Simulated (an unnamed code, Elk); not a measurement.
**Core levels of Rb**

```yaml
crystal:
  lattice:
    - [-2.37899, 2.37899, 8.48867]
    - [2.37899, -2.37899, 8.48867]
    - [2.37899, 2.37899, -8.48867]
  atoms:
    - { symbol: Rb, position: [0.25000, 0.75000, 0.50000] }
    - { symbol: Rb, position: [0.50000, 0.50000, 0.00000] }
```

Atoms are numbered in the order listed.

Structure from Materials Project entry mp-639736 (possibly hypothetical), not relaxed further.

Computed with DFT, PBE, all-electron APW+lo, Dirac cores, scalar-relativistic bands (Elk 11.2.3 with local patches).

Settings: a Γ-centred 9×9×9 k mesh, Fermi–Dirac smearing of 0.0272 eV, R·Kmax = 8 on the mean sphere radius, lmax = 10, no spin polarisation; local orbitals for empty d or f shells were added to the species files; the unnamed code's LAPW agrees with Elk's plain run of this crystal in finding no gap (where the two part, Elk's levels and gaps are left out).

Levels are Kohn–Sham eigenvalues in eV below the Fermi level. Cores are solved by the Dirac equation on point nuclei, without Breit or QED terms; the bands are scalar-relativistic. These are initial-state values: measured binding energies are usually larger (except deep s levels of the heaviest atoms), while splittings and shifts carry over better.

Task: List the core levels of Rb1.

Result: 1s 15025.2, 2s 2004.3, 2p1/2 1817.56, 2p3/2 1756.77, 3s 294.97, 3p1/2 228.07, 3p3/2 218.94, 3d3/2 101.94, 3d5/2 100.39.

Task: What are the spin–orbit splittings of the core shells of Rb1?

Result: 2p 60.8 eV, 3p 9.1 eV, 3d 1.5 eV.

Wall-clock times with 2 atoms in the input: unnamed code, 20 s on one thread (processor not recorded). The times give a sense of scale. Some hosts were shared with other jobs. The unnamed code was a development build.
